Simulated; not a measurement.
# CoPd: equation of state with LDA

The system is CoPd.

```
Pd Co
1.0
     1.34593    0.77707    4.29392
    -1.34593    0.77707    4.29392
     0.00000   -1.55415    4.29392
Pd Co
1 1
Direct
  0.50000 0.50000 0.50000
  0.00000 0.00000 0.00000
```

The cell comes from a database or a generator and needn't be the stable form of this composition.

```yaml
Program: an electronic-structure code
Task: equation of state
Functional: LDA
Potentials_or_basis: all-electron LAPW, scalar-relativistic
Basis_error_allowed: 0.001 eV/atom
k_mesh: 11 × 11 × 11
Occupations: fermi-dirac, width 0.05 eV
Spin: collinear spin, ferromagnetic start
Starting_moments: "[0.0, 2.0] μB"
```

```json
{"Equilibrium volume": "12.37 Å³/atom (rough: see the caveat)", "Bulk modulus at fixed shape and positions": "236 GPa (rough)"}
```

Energy against volume, from the lowest point:
| volume (Å³/atom) | energy (meV/atom) |
| --- | --- |
| 12.665 | 0.00 |
| 12.934 | 12.36 |
| 13.203 | 31.29 |
| 13.473 | 56.00 |
| 13.742 | 85.77 |
| 14.012 | 119.95 |
| 14.281 | 157.97 |

All runs of the series together: 15 min on 2 threads of AMD EPYC 7R43 64-Core Processor (Zen 3), on a shared host.

Caveat: the minimum lies near or beyond the end of the volumes run; the cell was scaled at fixed shape and fractional positions, which overstates the stiffness of a crystal with free parameters, most of all of layers and chains.
